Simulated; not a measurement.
Notes on Sr2H6Ru

```
Ru Sr H
1.0
     0.00000    3.84093    3.84093
     3.84093    0.00000    3.84093
     3.84093    3.84093    0.00000
Ru Sr H
1 2 6
Direct
  0.00000 0.00000 0.00000
  0.25000 0.25000 0.25000
  0.75000 0.75000 0.75000
  0.77700 0.22300 0.22300
  0.22300 0.77700 0.22300
  0.22300 0.77700 0.77700
  0.77700 0.22300 0.77700
  0.22300 0.22300 0.77700
  0.77700 0.77700 0.22300
```

The numbers come from plane-wave PAW DFT: r2SCAN, no spin polarisation, 500 eV, 6×6×6 Γ-centred k points, fermi-dirac occupations (width 0.1 eV). Nothing was relaxed.

Question: Is there a gap, and of what kind?

Answer: The gap is 2.55 eV, indirect (the least direct gap found is 2.59 eV). A semilocal functional usually gives too small a gap.

Question: Is it stable against the elements?

Answer: -0.70 eV an atom against the elements' usual phases (free molecules for gases, crystals otherwise, with no correction for O₂ or N₂), so it is bound against them; other compounds may still compete. Relaxing would lower it.

Question: Which atom feels the largest force, and which way?

Answer: The largest is on H9 (and as large on other atoms): 0.08 eV/Å, components (0.00, 0.00, -0.08). It makes 180° with the line to a nearest neighbour, Ru1 at 1.71 Å, pointing away from it.

Question: How is the charge shared?

Answer: Bader charges in e: Sr +1.52, H -0.51, Ru +0.04. In the mean Sr gives up most and H takes most.

Question: Describe some of the short contacts.

Answer: Ru–H at 1.71 Å: least valence density 0.68 e/Å³ and ELF 0.26 there. Sr–H at 2.72 Å: least valence density 0.10 e/Å³ and ELF 0.06 there, a closed-shell (ionic or weak) contact. Both are smooth PAW fields, read partly inside the augmentation spheres.

Question: What does the stress say?

Answer: The pressure is -1.4 GPa (compression positive), so with the atoms held at these fractions the cell would first shrink.

Origin: a database entry at a rescaled volume.

Cost: the run behind this (9 atoms in its input) took 78 s (wall time) on one thread (processor not recorded). The program was a development build.
